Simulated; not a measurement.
## LiPd: energy less free atoms and pressure against volume per atom

Results calculated with an electronic-structure code, not measured. Periodic Kohn-Sham DFT of a crystal at fixed atoms; pressure and stress are positive in compression; the energy is the free energy less that of spherical unpolarised free atoms; site moments are those in the method's own spheres, positive along +z.

Cell of the first row (space group P-6m2, No. 187):
```
CELL_PARAMETERS angstrom
2.71050 0.00000 0.00000
-1.35530 2.34740 0.00000
0.00000 0.00000 4.06430
ATOMIC_POSITIONS crystal
Li 0.66667 0.33333 0.00000
Pd 0.00000 0.00000 0.50000
```

Settings of every row: method all-electron LAPW; functional PBEsol; relativity scalar; k mesh 14x14x8; filling fermi-dirac; smearing width 0.05 eV; basis error target 0.25 meV/atom; nucleus gaussian.

Atom start moment: 0 on all atoms.

```
row  volume per atom (Å³)  energy less free atoms (eV/atom)  pressure (GPa)
  1                 12.93                           -3.6056           4.229
  2                13.205                           -3.6109           1.928
  3                 13.48                           -3.6124          -0.112
  4                13.617                           -3.6119          -1.043
  5                13.755                           -3.6106          -1.919
  6                13.893                           -3.6086          -2.745
  7                 14.03                           -3.6059          -3.521
  8                14.305                           -3.5987           -4.94
  9                 14.58                                 ?               ?
```

Question: what energy less free atoms and pressure should row 9 give?

Worked fit of energy less free atoms. Take u = (V_r/V)^(2/3) − 1 with V_r = 13.686 Å³ an atom, which is twice the finite (Eulerian) strain; such expansions in the strain, on which the Birch-Murnaghan equation of state is built, carry the rest volume and the bulk modulus. The shown rows have u = 0.03861, 0.02414, 0.01016, 0.00338, -0.00335, -0.00996, -0.01641, -0.02906. Least squares give energy less free atoms = −3.61134 − 0.1923 × u + 8.561 × u² + 7.1 × u³ eV/atom; a parabola predicts inner rows, each left out in turn, worse (root mean square 7e-05 against 1.3e-05 eV/atom). All shown rows lie on it to the printed digit. Its lowest point lies at u = 0.0111, or V = 13.46 Å³ an atom, and the curvature there gives the bulk modulus at fixed shape and fractions, B = (4/9)(1 + u)² E″(u)/V = 95.1 GPa. Letting shape and atoms relax would as a rule lower it, by much in layered, chain or molecular crystals. The withheld row has u = -0.04131, so the fit gives −3.61134 − 0.1923 × (-0.04131) + 8.561 × (-0.04131)² + 7.1 × (-0.04131)³ = -3.5893 eV/atom.

The calculation gave -3.5891 eV/atom. The fit lies 0.0002 eV/atom (0.86 % of the column's range) below it; its largest miss of a shown row is 0.0000 eV/atom. This row lies beyond the range of the fit.

Worked fit of pressure. Take u = (V_r/V)^(2/3) − 1 with V_r = 13.686 Å³ an atom, which is twice the finite (Eulerian) strain; such expansions in the strain, on which the Birch-Murnaghan equation of state is built, carry the rest volume and the bulk modulus. The shown rows have u = 0.03861, 0.02414, 0.01016, 0.00338, -0.00335, -0.00996, -0.01641, -0.02906. Least squares give pressure = −1.4864 + 130.8 × u + 426.54 × u² + 516 × u³ GPa; a parabola predicts inner rows, each left out in turn, worse (root mean square 0.0056 against 0.0027 GPa). The rows lie off it by 0.000, 0.001, 0.001, -0.004, 0.001, 0.002, -0.001, 0.000. The pressure vanishes at u = 0.0110, or V = 13.46 Å³ an atom, and there the bulk modulus at fixed shape and fractions is B = −V dP/dV = (2/3)(1 + u) dP/du = 94.6 GPa. Letting shape and atoms relax would as a rule lower it, by much in layered, chain or molecular crystals. The withheld row has u = -0.04131, so the fit gives −1.4864 + 130.8 × (-0.04131) + 426.54 × (-0.04131)² + 516 × (-0.04131)³ = -6.198 GPa.

The calculation gave -6.196 GPa. The fit lies 0.002 GPa (0.019 % of the column's range) below it; its largest miss of a shown row is 0.004 GPa. This row lies beyond the range of the fit.

Time and hardware: 9 timed runs behind this (inputs of 2 atoms) needed 40 to 53 s of wall time each (median 42 s), on one thread of Arm Neoverse V1. Launch command: `dft run input.yaml --threads 1 --pin off --max-ram 3072MiB --backend cpu --events-out ev --progress --plain --runs-dir out`. The hosts were shared, and the program was a development build.
